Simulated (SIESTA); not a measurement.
Crystal: CsAuBr3.

```
Au Cs Br
1.0
    -3.87960    3.87960    5.65395
     3.87960   -3.87960    5.65395
     3.87960    3.87960   -5.65395
Au Cs Br
2 2 6
Direct
  0.50000 0.50000 0.00000
  0.00000 0.00000 0.00000
  0.25000 0.75000 0.50000
  0.75000 0.25000 0.50000
  0.28780 0.28780 0.00000
  0.71220 0.71220 0.00000
  0.77800 0.22200 0.00000
  0.77800 0.77800 0.55600
  0.22200 0.77800 0.00000
  0.22200 0.22200 0.44400
```

Base run:

| Quantity | Value |
| --- | --- |
| Program | SIESTA 5.4.2 |
| Functional | PBEsol |
| Potentials or basis | PseudoDojo 0.4 standard (PBEsol files) |
| Basis | DZP (energy shift 0.003 Ry; two zetas on semicore shells; d shell added on Cs) |
| Grid cutoff | 800 Ry |
| Energy shift | 0.003 Ry |
| k mesh | 5 × 5 × 5 |
| Occupations | fermi-dirac, width 0.05 eV |
| Spin | no spin polarisation |

Its results: band gap on the k mesh 0.87 eV, direct; pressure 1.2 GPa; largest force 0.905 eV/Å.

Problem. The run is repeated on the same cell with these changes: functional from PBEsol to LDA; potentials or basis from PseudoDojo 0.4 standard (PBEsol files) to PseudoDojo 0.4 standard (LDA files). What comes out?

Solution. Band gap on the k mesh 0.87 eV, direct; pressure -0.4 GPa; largest force 0.797 eV/Å.

Caveats: short orbitals over semicore shells can move pressures by several GPa; spin-orbit coupling is left out, which moves the levels of the heavy elements; the basis of atomic orbitals isn't converged, which shifts pressures, moduli and gaps.

A k mesh can miss the band edges.

Wall time of the runs with 10 atoms in the input: LDA band structure, 1.8 min; PBEsol band structure, 2 min. They ran on one thread of Intel Xeon 6975P-C (Granite Rapids). Launch command: `siesta < CsAuBr3.fdf > CsAuBr3.out 2>&1`. Each time covers all that its run computed. The hosts were shared with other jobs.
